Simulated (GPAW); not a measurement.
# Mn3Si (Fm-3m) in GPAW: a series of runs

One crystal, Mn3Si, is run at these levels: PBEsol; tasks: relaxation of cell and atoms.

Everything below comes from runs of GPAW 26.7.0. Logs are shortened: lines on timing, memory, paths and dates and some standing lists are left out, and cuts for length are marked. The log counts tension as positive stress, the text compression.

### Step 1. The crystal as given

It takes space group Fm-3m (No. 225, cubic). The conventional cell has a = 5.722 Å, b = 5.722 Å, c = 5.722 Å, α = 90.00°, β = 90.00°, γ = 90.00°. Around Mn (site symmetry -43m) lie 4 Mn at 2.48 Å and 4 Si at 2.48 Å. Around Mn (site symmetry m-3m) lie 8 Mn at 2.48 Å. Si (site symmetry m-3m) is surrounded by 8 Mn at 2.48 Å.

### Step 2. Relaxation of cell and atoms, PBEsol, collinear spin, ferromagnetic start, target pressure 10 GPa, at which the enthalpy is minimised

Contents of run.py:

```python
from ase import Atoms
from ase.filters import FrechetCellFilter
from ase.io import write
from ase.optimize import BFGS
from ase.units import GPa
from gpaw import GPAW, PW, setup_paths

setup_paths.insert(0, '.')

atoms = Atoms(['Mn', 'Mn', 'Mn', 'Si'],
              cell=[[0.0, 2.861, 2.861],
                    [2.861, 0.0, 2.861],
                    [2.861, 2.861, 0.0]],
              scaled_positions=[[0.75, 0.75, 0.75],
                                [0.25, 0.25, 0.25],
                                [0.5, 0.5, 0.5],
                                [0.0, 0.0, 0.0]],
              pbc=True)
atoms.set_initial_magnetic_moments([4.0, 4.0, 4.0, 0.0])

calc = GPAW(mode=PW(600),
            xc='PBEsol',
            kpts={'size': (6, 6, 6), 'gamma': True},
            occupations={'name': 'fermi-dirac', 'width': 0.05},
            nbands=44,
            convergence={'density': 1e-05, 'forces': 0.0001},
            maxiter=150,
            txt='gpaw.txt')
atoms.calc = calc
opt = BFGS(FrechetCellFilter(atoms, scalar_pressure=10 * GPa), trajectory='relax.traj', logfile='-')
done = opt.run(fmax=0.02, steps=60)
calc.write('gs.gpw')
write('result.traj', atoms)
print('Converged:', done)
print('Cell:', atoms.cell.cellpar().round(4))
print('Volume:', round(atoms.get_volume(), 4))
print(atoms.get_scaled_positions().round(5))
```

Potentials or basis: PAW data sets generated in the run's folder for this functional, pw.

Run with:

```console
gpaw-setup -f PBEsol Mn Si
OMP_NUM_THREADS=1 python run.py
```

gpaw.txt:

```text
__  _  _
 | _ |_)|_||  |
 |__||  | ||/\| - 26.7.0

Input parameters:
  mode=PW(ecut=600.0),
  convergence={'density': 1e-05, 'forces': 0.0001},
  kpts=MonkhorstPack(size=(6, 6, 6), gamma=True),
  maxiter=150,
  nbands=44,
  occupations=Occupations(name='fermi-dirac', width=0.05),
  xc=XC(name='PBEsol')

Diagonalizing LCAO Hamiltonian
Converting LCAO to pw mode

                    Mn

                Mn

           Mn

       Si

Atoms  # Å, Bohr magnetons
|   | symbol |        x |        y |        z |    initial magnetic moments |
|---|--------|----------|----------|----------|-----------------------------|
| 0 |     Mn | 4.291500 | 4.291500 | 4.291500 | ( 0.0000,  0.0000,  4.0000) |
| 1 |     Mn | 1.430500 | 1.430500 | 1.430500 | ( 0.0000,  0.0000,  4.0000) |
| 2 |     Mn | 2.861000 | 2.861000 | 2.861000 | ( 0.0000,  0.0000,  4.0000) |
| 3 |     Si | 0.000000 | 0.000000 | 0.000000 | ( 0.0000,  0.0000,  0.0000) |

Unit cell  # Å
| periodic |        x |        y |        z |  lengths |    angles |
|----------|----------|----------|----------|----------|-----------|
|      yes | 0.000000 | 2.861000 | 2.861000 | 4.046065 | 60.000000 |
|      yes | 2.861000 | 0.000000 | 2.861000 | 4.046065 | 60.000000 |
|      yes | 2.861000 | 2.861000 | 0.000000 | 4.046065 | 60.000000 |

Number of symmetries: 48
Symmetry operations  # r_c * U_cc + t_c -> r_c
|    | kind |            matrix            |
|----|------|------------------------------|
|  0 |  σ   |  1, 0, 0,  1, 0,-1,  1,-1, 0 |
|  1 |  C2  |  1, 0, 0,  1,-1, 0,  1, 0,-1 |
|  2 |  E   |  1, 0, 0,  0, 1, 0,  0, 0, 1 |
|  3 |  σ   |  1, 0, 0,  0, 0, 1,  0, 1, 0 |
|  4 |  C4  |  1, 0,-1,  1, 0, 0,  1,-1, 0 |
|  5 |  S6  |  1, 0,-1,  1,-1, 0,  1, 0, 0 |
|  6 |  σ   |  1, 0,-1,  0, 1,-1,  0, 0,-1 |
|  7 |  C3  |  1, 0,-1,  0, 0,-1,  0, 1,-1 |
|  8 |  S6  |  1,-1, 0,  1, 0, 0,  1, 0,-1 |
|  9 |  C4  |  1,-1, 0,  1, 0,-1,  1, 0, 0 |
| 10 |  C3  |  1,-1, 0,  0,-1, 1,  0,-1, 0 |
| 11 |  σ   |  1,-1, 0,  0,-1, 0,  0,-1, 1 |
| 12 |  σ   |  0, 1, 0,  1, 0, 0,  0, 0, 1 |
| 13 |  C4  |  0, 1, 0,  0, 1,-1, -1, 1, 0 |
[... 168 lines left out ...]
SCF iterations
|iter     | |      energy | eigst |  dens |force |  magmom |
|---------|-|-------------|-------|-------|------|---------|
|iter:   1| |  -35.538290 | +0.53 |       |      | +12.0239|
|iter:   2| |  -35.725878 | -1.68 | -0.98 |      | +11.8276|
|iter:   3| |  -36.914174 | -2.13 | -1.01 |      | +10.0080|
|iter:   4| |  -39.429166 | -1.67 | -1.07 |      |  +7.6095|
|iter:   5| |  -37.636509 | -1.66 | -0.76 |      |  +6.4613|
|iter:   6| |  -37.710721 | -1.94 | -1.23 |      |  +4.4037|
|iter:   7| |  -37.962701 | -2.60 | -1.43 |      |  +2.7062|
|iter:   8| |  -38.066958 | -2.45 | -1.42 |      |  +1.9683|
|iter:   9| |  -38.060034 | -3.26 | -1.57 |      |  +2.8844|
|iter:  10| |  -38.104353 | -3.21 | -1.95 |      |  +2.3455|
[... 57 further cycles ...]
|iter:  68| |  -38.224464c| -4.78 | -2.34 |      |  +1.1408|
|iter:  69| |  -38.219473c| -3.63 | -2.63 |      |  +0.7715|
|iter:  70| |  -38.226203c| -3.78 | -2.25 |      |  +1.0998|
|iter:  71| |  -38.227213c| -4.44 | -2.77 |      |  +0.9605|
|iter:  72| |  -38.227051c| -4.77 | -2.82 |      |  +1.0677|
|iter:  73| |  -38.227570c| -5.34 | -3.08 |      |  +1.0162|
|iter:  74| |  -38.227533c| -6.68 | -3.54 |      |  +1.0296|
|iter:  75| |  -38.227539c| -7.76c| -4.55 |      |  +1.0286|
|iter:  76| |  -38.227540c| -8.37c| -5.18c|      |  +1.0285|
|iter:  77| |  -38.227540c| -8.90c| -5.77c|-17.48c|  +1.0285|

Converged in 77 steps
Energy contributions relative to reference atoms: (reference = -102321.634747)

Energy contributions:
  Kinetic:          -4.965911
  Coulomb:           5.224328
  Zero:              0.610633
  External:          0.000000
  Xc:              -39.083041
  Entropy:          -0.027098
  Spinorbit:         0.000000
  ----------------------------
  Free energy:     -38.241089
  Extrapolated:    -38.227540
[... 56 lines left out ...]
Interpolating wave functions to new cell

                    Mn

                Mn

           Mn

       Si

Atoms  # Å, Bohr magnetons
|   | symbol |        x |        y |        z |    initial magnetic moments |
|---|--------|----------|----------|----------|-----------------------------|
| 0 |     Mn | 4.264161 | 4.264161 | 4.264161 | ( 0.0000,  0.0000, -0.7957) |
| 1 |     Mn | 1.421387 | 1.421387 | 1.421387 | ( 0.0000,  0.0000, -0.7957) |
| 2 |     Mn | 2.842774 | 2.842774 | 2.842774 | ( 0.0000,  0.0000,  2.5332) |
| 3 |     Si | 0.000000 | 0.000000 | 0.000000 | ( 0.0000,  0.0000,  0.0382) |

Unit cell  # Å
| periodic |        x |         y |        z |  lengths |    angles |
|----------|----------|-----------|----------|----------|-----------|
|      yes | 0.000000 |  2.842774 | 2.842774 | 4.020290 | 60.000000 |
|      yes | 2.842774 | -0.000000 | 2.842774 | 4.020290 | 60.000000 |
|      yes | 2.842774 |  2.842774 | 0.000000 | 4.020290 | 60.000000 |

Number of symmetries: 48
Symmetry operations  # r_c * U_cc + t_c -> r_c
|    | kind |            matrix            |
|----|------|------------------------------|
|  0 |  σ   |  1, 0, 0,  1, 0,-1,  1,-1, 0 |
|  1 |  C2  |  1, 0, 0,  1,-1, 0,  1, 0,-1 |
|  2 |  E   |  1, 0, 0,  0, 1, 0,  0, 0, 1 |
|  3 |  σ   |  1, 0, 0,  0, 0, 1,  0, 1, 0 |
|  4 |  C4  |  1, 0,-1,  1, 0, 0,  1,-1, 0 |
|  5 |  S6  |  1, 0,-1,  1,-1, 0,  1, 0, 0 |
|  6 |  σ   |  1, 0,-1,  0, 1,-1,  0, 0,-1 |
|  7 |  C3  |  1, 0,-1,  0, 0,-1,  0, 1,-1 |
|  8 |  S6  |  1,-1, 0,  1, 0, 0,  1, 0,-1 |
|  9 |  C4  |  1,-1, 0,  1, 0,-1,  1, 0, 0 |
| 10 |  C3  |  1,-1, 0,  0,-1, 1,  0,-1, 0 |
| 11 |  σ   |  1,-1, 0,  0,-1, 0,  0,-1, 1 |
| 12 |  σ   |  0, 1, 0,  1, 0, 0,  0, 0, 1 |
| 13 |  C4  |  0, 1, 0,  0, 1,-1, -1, 1, 0 |
| 14 |  C3  |  0, 1, 0,  0, 0, 1,  1, 0, 0 |
| 15 |  S6  |  0, 1, 0, -1, 1, 0,  0, 1,-1 |
| 16 |  C2  |  0, 1,-1,  1, 0,-1,  0, 0,-1 |
| 17 |  σ   |  0, 1,-1,  0, 1, 0, -1, 1, 0 |
| 18 |  S4  |  0, 1,-1,  0, 0,-1,  1, 0,-1 |
| 19 |  C4  |  0, 1,-1, -1, 1, 0,  0, 1, 0 |
| 20 |  C3  |  0, 0, 1,  1, 0, 0,  0, 1, 0 |
| 21 |  σ   |  0, 0, 1,  0, 1, 0,  1, 0, 0 |
[... 1130 lines left out ...]
Stress tensor  # eV/Ang^3
|         x |         y |         z |
|-----------|-----------|-----------|
| -0.062345 |  0.000000 |  0.000000 |
|  0.000000 | -0.062345 |  0.000000 |
|  0.000000 |  0.000000 | -0.062345 |

Forces  # eV/Ang
|        x |        y |        z |
|----------|----------|----------|
|  0.00000 | -0.00000 |  0.00000 |  # Mn   0
| -0.00000 |  0.00000 | -0.00000 |  # Mn   1
| -0.00000 |  0.00000 |  0.00000 |  # Mn   2
|  0.00000 | -0.00000 |  0.00000 |  # Si   3

# Writing to gs.gpw (mode='')
```

It took 5.6 min on 1 thread of Intel Xeon 6975P-C (Granite Rapids), shared host; peak memory 0.28 GiB.

Results:

```yaml
Free_energy: -38.3526 eV
Relaxed_volume: 10.45 Å³/atom
Relaxed_cell: a = 3.896 Å, b = 3.896 Å, c = 3.896 Å, α = 60.00°, β = 60.00°, γ = 60.00°
Space_group_after_relaxing_to_0.05_Å: Fm-3m (No. 225)
Energy_change_on_relaxing_the_enthalpy_is_what_falls: -26.8 meV/atom
Ionic_steps: 5
Pressure_after_relaxing: 10.0 GPa
Band_gap_on_the_k_mesh: none (metal or under the smearing width)
Net_moment: 1.10 μB per cell
Site_moments: Mn -0.47, +1.98; Si +0.03 μB
```

The path:
| step | energy change (eV) | largest force (eV/Å) | pressure (GPa) | volume (Å³) |
| --- | --- | --- | --- | --- |
| 1 | 0.0000 | 0.0000 | -14.48 | 46.84 |
| 2 | -0.0707 | 0.0000 | -11.21 | 45.95 |
| 3 | -0.0619 | 0.0000 | 14.07 | 41.22 |
| 4 | -0.1115 | 0.0000 | 9.53 | 41.88 |
| 5 | -0.1071 | 0.0000 | 9.99 | 41.81 |

Final structure:
```xyz
4
Lattice="0.0000 2.7548 2.7548 2.7548 0.0000 2.7548 2.7548 2.7548 0.0000" Properties=species:S:1:pos:R:3 pbc="T T T"
Mn    4.1323    4.1323    4.1323
Mn    1.3774    1.3774    1.3774
Mn    2.7548    2.7548    2.7548
Si    0.0000    0.0000    0.0000
```

Levels at points of the mesh, in eV from the Fermi level:
Spin up:
| k point | band 22 | band 23 | band 24 | band 25 | band 26 | band 27 | band 28 | band 29 |
| --- | --- | --- | --- | --- | --- | --- | --- | --- |
| (0.00, 0.00, 0.00) | 0.09 | 0.09 | 0.70 | 0.70 | 0.70 | 1.43 | 1.43 | 4.63 |
| (0.50, 0.50, 0.00) | -2.05 | -0.67 | -0.31 | -0.31 | 0.33 | 0.74 | 1.00 | 1.00 |
| (0.50, 0.50, 0.50) | -0.75 | -0.75 | -0.70 | -0.05 | -0.05 | 0.68 | 0.68 | 1.03 |
Spin down:
```tsv
k point	band 20	band 21	band 22	band 23	band 24	band 25	band 26	band 27	band 28	band 29
(0.00, 0.00, 0.00)	-1.76	-1.76	0.29	0.29	0.29	1.12	1.12	1.71	1.71	4.90
(0.50, 0.50, 0.00)	-2.23	-2.23	-0.64	-0.64	-0.04	0.18	0.93	1.05	1.47	1.47
(0.50, 0.50, 0.50)	-2.07	-2.07	-1.15	-1.15	-1.06	1.02	1.02	1.57	1.59	1.59
```

Caveat: each step starts from the last one's moments, so a moment once lost doesn't come back; the real-space grid changes only in steps as the cell moves.

### Step 3. Relaxation of cell and atoms, PBEsol, collinear spin, ferromagnetic start, target pressure 20 GPa, at which the enthalpy is minimised

Changes to run.py since step 2:

```diff
@@ -29,3 +29,3 @@
 atoms.calc = calc
-opt = BFGS(FrechetCellFilter(atoms, scalar_pressure=10 * GPa), trajectory='relax.traj', logfile='-')
+opt = BFGS(FrechetCellFilter(atoms, scalar_pressure=20 * GPa), trajectory='relax.traj', logfile='-')
 done = opt.run(fmax=0.02, steps=60)
```

Potentials or basis: PAW data sets generated in the run's folder for this functional, pw.

Run with:

```console
gpaw-setup -f PBEsol Mn Si
OMP_NUM_THREADS=1 python run.py
```

gpaw.txt:

```text
__  _  _
 | _ |_)|_||  |
 |__||  | ||/\| - 26.7.0

Input parameters:
  mode=PW(ecut=600.0),
  convergence={'density': 1e-05, 'forces': 0.0001},
  kpts=MonkhorstPack(size=(6, 6, 6), gamma=True),
  maxiter=150,
  nbands=44,
  occupations=Occupations(name='fermi-dirac', width=0.05),
  xc=XC(name='PBEsol')

Diagonalizing LCAO Hamiltonian
Converting LCAO to pw mode

                    Mn

                Mn

           Mn

       Si

Atoms  # Å, Bohr magnetons
|   | symbol |        x |        y |        z |    initial magnetic moments |
|---|--------|----------|----------|----------|-----------------------------|
| 0 |     Mn | 4.291500 | 4.291500 | 4.291500 | ( 0.0000,  0.0000,  4.0000) |
[... 932 lines left out ...]
|  8 |  S6  |  1,-1, 0,  1, 0, 0,  1, 0,-1 |
[... 287 lines left out ...]
Atoms  # Å, Bohr magnetons
|   | symbol |        x |        y |        z |    initial magnetic moments |
|---|--------|----------|----------|----------|-----------------------------|
| 0 |     Mn | 4.086416 | 4.086416 | 4.086416 | ( 0.0000,  0.0000, -0.3519) |
| 1 |     Mn | 1.362139 | 1.362139 | 1.362139 | ( 0.0000,  0.0000, -0.3519) |
| 2 |     Mn | 2.724277 | 2.724277 | 2.724277 | ( 0.0000,  0.0000,  1.8162) |
| 3 |     Si | 0.000000 | 0.000000 | 0.000000 | ( 0.0000,  0.0000,  0.0223) |

Unit cell  # Å
| periodic |         x |         y |         z |  lengths |    angles |
|----------|-----------|-----------|-----------|----------|-----------|
|      yes | -0.000000 |  2.724277 |  2.724277 | 3.852709 | 60.000000 |
|      yes |  2.724277 | -0.000000 |  2.724277 | 3.852709 | 60.000000 |
|      yes |  2.724277 |  2.724277 | -0.000000 | 3.852709 | 60.000000 |

Number of symmetries: 48
Symmetry operations  # r_c * U_cc + t_c -> r_c
|    | kind |            matrix            |
|----|------|------------------------------|
|  0 |  σ   |  1, 0, 0,  1, 0,-1,  1,-1, 0 |
|  1 |  C2  |  1, 0, 0,  1,-1, 0,  1, 0,-1 |
|  2 |  E   |  1, 0, 0,  0, 1, 0,  0, 0, 1 |
|  3 |  σ   |  1, 0, 0,  0, 0, 1,  0, 1, 0 |
|  4 |  C4  |  1, 0,-1,  1, 0, 0,  1,-1, 0 |
|  5 |  S6  |  1, 0,-1,  1,-1, 0,  1, 0, 0 |
|  6 |  σ   |  1, 0,-1,  0, 1,-1,  0, 0,-1 |
|  7 |  C3  |  1, 0,-1,  0, 0,-1,  0, 1,-1 |
|  8 |  S6  |  1,-1, 0,  1, 0, 0,  1, 0,-1 |
[... 254 lines left out ...]
Forces  # eV/Ang
|        x |        y |        z |
|----------|----------|----------|
| -0.00000 |  0.00000 | -0.00000 |  # Mn   0
|  0.00000 | -0.00000 |  0.00000 |  # Mn   1
|  0.00000 |  0.00000 |  0.00000 |  # Mn   2
| -0.00000 | -0.00000 |  0.00000 |  # Si   3

# Writing to gs.gpw (mode='')
```

stdout:

```text
Step          Energy          fmax
BFGS:    0      -32.394492        2.520233
BFGS:    1      -32.645169        2.119425
BFGS:    2      -33.156875        0.448002
BFGS:    3      -33.176915        0.039767
BFGS:    4      -33.177067        0.000959
Converged: True
Cell: [ 3.8527  3.8527  3.8527 60.     60.     60.    ]
Volume: 40.4375
[[0.75 0.75 0.75]
 [0.25 0.25 0.25]
 [0.5  0.5  0.5 ]
 [0.   0.   0.  ]]
```

Wall time 5.9 min (1 thread of Intel Xeon 6975P-C (Granite Rapids), shared host); peak memory 0.31 GiB.

What came out:

| Item | Value |
| --- | --- |
| Free energy | -38.2249 eV |
| Relaxed volume | 10.11 Å³/atom |
| Relaxed cell | a = 3.853 Å, b = 3.853 Å, c = 3.853 Å, α = 60.00°, β = 60.00°, γ = 60.00° |
| Space group after relaxing (to 0.05 Å) | Fm-3m (No. 225) |
| Energy change on relaxing (the enthalpy is what falls) | +5.8 meV/atom |
| Ionic steps | 5 |
| Pressure after relaxing | 20.0 GPa |
| Band gap on the k mesh | none (metal or under the smearing width) |
| Net moment | 1.18 μB per cell |
| Site moments | Mn -0.34, +1.80; Si +0.02 μB |

The path:
| step | energy change (eV) | largest force (eV/Å) | pressure (GPa) | volume (Å³) |
| --- | --- | --- | --- | --- |
| 1 | 0.0000 | 0.0000 | -14.48 | 46.84 |
| 2 | -0.0939 | 0.0000 | -9.79 | 45.59 |
| 3 | 0.1579 | 0.0000 | 27.26 | 39.52 |
| 4 | 0.0127 | 0.0000 | 19.37 | 40.52 |
| 5 | 0.0231 | 0.0000 | 20.02 | 40.44 |

Final structure:
```xyz
4
Lattice="0.0000 2.7243 2.7243 2.7243 0.0000 2.7243 2.7243 2.7243 0.0000" Properties=species:S:1:pos:R:3 pbc="T T T"
Mn    4.0864    4.0864    4.0864
Mn    1.3621    1.3621    1.3621
Mn    2.7243    2.7243    2.7243
Si    0.0000    0.0000    0.0000
```

Levels at points of the mesh, in eV from the Fermi level:
Spin up:
| k point | band 23 | band 24 | band 25 | band 26 | band 27 | band 28 |
| --- | --- | --- | --- | --- | --- | --- |
| (0.00, 0.00, 0.00) | 0.12 | 0.64 | 0.64 | 0.64 | 1.44 | 1.44 |
| (0.50, 0.50, 0.00) | -0.60 | -0.37 | -0.37 | 0.35 | 0.68 | 1.01 |
| (0.50, 0.50, 0.50) | -0.86 | -0.78 | -0.01 | -0.01 | 0.69 | 0.69 |
Spin down:
```csv
k point,band 20,band 21,band 22,band 23,band 24,band 25,band 26,band 27,band 28,band 29
"(0.00, 0.00, 0.00)",-1.90,-1.90,0.35,0.35,0.35,1.23,1.23,1.66,1.66,5.25
"(0.50, 0.50, 0.00)",-2.35,-2.35,-0.59,-0.59,-0.23,0.28,0.93,1.16,1.47,1.47
"(0.50, 0.50, 0.50)",-2.12,-2.12,-1.15,-1.15,-1.04,1.03,1.03,1.54,1.54,1.59
```

Caveat: each step starts from the last one's moments, so a moment once lost doesn't come back; the real-space grid changes only in steps as the cell moves.

### Step 4. Relaxation of cell and atoms, PBEsol, collinear spin, ferromagnetic start, target pressure 30 GPa, at which the enthalpy is minimised

Changes to run.py since step 3:

```diff
@@ -29,3 +29,3 @@
 atoms.calc = calc
-opt = BFGS(FrechetCellFilter(atoms, scalar_pressure=20 * GPa), trajectory='relax.traj', logfile='-')
+opt = BFGS(FrechetCellFilter(atoms, scalar_pressure=30 * GPa), trajectory='relax.traj', logfile='-')
 done = opt.run(fmax=0.02, steps=60)
```

Run with:

```console
gpaw-setup -f PBEsol Mn Si
OMP_NUM_THREADS=1 python run.py
```

Wall time 5.4 min (1 thread of Intel Xeon 6975P-C (Granite Rapids), shared host); peak memory 0.32 GiB.

Results (log left out):

```yaml
Free_energy: -38.0393 eV
Relaxed_volume: 9.81 Å³/atom
Relaxed_cell: a = 3.814 Å, b = 3.814 Å, c = 3.814 Å, α = 60.00°, β = 60.00°, γ = 60.00°
Space_group_after_relaxing_to_0.05_Å: Fm-3m (No. 225)
Energy_change_on_relaxing_the_enthalpy_is_what_falls: +52.2 meV/atom
Ionic_steps: 5
Pressure_after_relaxing: 30.0 GPa
Band_gap_on_the_k_mesh: none (metal or under the smearing width)
Net_moment: 1.71 μB per cell
Site_moments: Mn +0.04, +1.56; Si +0.01 μB
```

The path:
| step | energy change (eV) | largest force (eV/Å) | pressure (GPa) | volume (Å³) |
| --- | --- | --- | --- | --- |
| 1 | 0.0000 | 0.0000 | -14.48 | 46.84 |
| 2 | -0.1138 | 0.0000 | -8.33 | 45.23 |
| 3 | 0.2681 | 0.0000 | 33.02 | 38.93 |
| 4 | 0.1959 | 0.0000 | 29.32 | 39.31 |
| 5 | 0.2087 | 0.0000 | 29.99 | 39.24 |

Final structure:
```
Mn Si
1.0
     0.00000    2.69703    2.69703
     2.69703    0.00000    2.69703
     2.69703    2.69703    0.00000
Mn Si
3 1
Direct
  0.75000 0.75000 0.75000
  0.25000 0.25000 0.25000
  0.50000 0.50000 0.50000
  0.00000 0.00000 0.00000
```

Levels at points of the mesh, in eV from the Fermi level:
Spin up:
```csv
k point,band 21,band 22,band 23,band 24,band 25,band 26,band 27,band 28,band 29,band 30
"(0.00, 0.00, 0.00)",-2.79,0.14,0.14,0.46,0.46,0.46,1.35,1.35,5.36,5.67
"(0.50, 0.50, 0.00)",-2.43,-2.27,-0.53,-0.53,-0.50,0.35,0.47,0.96,0.96,1.28
"(0.50, 0.50, 0.50)",-2.18,-1.08,-1.08,-0.96,0.01,0.01,0.65,0.65,1.05,5.57
```
Spin down:
```tsv
k point	band 21	band 22	band 23	band 24	band 25	band 26	band 27	band 28
(0.00, 0.00, 0.00)	-2.03	0.54	0.54	0.54	1.42	1.42	1.63	1.63
(0.50, 0.50, 0.00)	-2.39	-0.44	-0.44	-0.43	0.51	0.95	1.35	1.48
(0.50, 0.50, 0.50)	-2.10	-1.03	-1.03	-0.91	1.10	1.10	1.52	1.52
```

Caveat: each step starts from the last one's moments, so a moment once lost doesn't come back; the real-space grid changes only in steps as the cell moves; the volume moved by over 15 % at a fixed basis, so the end points are rough.

### Step 5. For comparison

An earlier run on the cell as given: functional PBEsol; potentials or basis PAW data sets generated in the run's folder for this functional; cutoff 600 eV; basis pw; k mesh 8 × 8 × 8; occupations fermi-dirac, width 0.05 eV; collinear spin, ferromagnetic start; starting moments [4.0, 4.0, 4.0, 0.0] μB.

- Pressure: -14.3 GPa
- Band gap on the k mesh: none (metal or under the smearing width)
- Net moment: 1.01 μB per cell
- Site moments: Mn -0.81, +2.55; Si +0.04 μB

### Step 6. The runs side by side

| task | cell | k mesh | optimizer | fmax | max steps | target pressure | convergence | gap on the mesh (eV) | pressure (GPa) | moment (μB) |
| --- | --- | --- | --- | --- | --- | --- | --- | --- | --- | --- |
| relaxation of cell and atoms | relaxed to 10 GPa | 6 × 6 × 6 | BFGS | 0.02 eV/Å | 60 | 10 GPa | density=1e-05 forces=0.0001 | none | 10.0 | 1.10 |
| relaxation of cell and atoms | relaxed to 20 GPa | 6 × 6 × 6 | BFGS | 0.02 eV/Å | 60 | 20 GPa | density=1e-05 forces=0.0001 | none | 20.0 | 1.18 |
| relaxation of cell and atoms | relaxed to 30 GPa | 6 × 6 × 6 | BFGS | 0.02 eV/Å | 60 | 30 GPa | density=1e-05 forces=0.0001 | none | 30.0 | 1.71 |
| single point | as given | 8 × 8 × 8 | - | - | - | - | - | none | -14.3 | 1.01 |

Alike in all rows: level PBEsol; potentials or basis PAW data sets generated in the run's folder for this functional, pw; spin collinear, ferromagnetic start; cutoff (eV) 600; smearing fermi-dirac 0.05 eV.

Caveats: each step starts from the last one's moments, so a moment once lost doesn't come back (some runs); the real-space grid changes only in steps as the cell moves (some runs); the volume moved by over 15 % at a fixed basis, so the end points are rough (some runs).

Total energies depend on the potentials used, so only differences within one code and one set of settings carry meaning.
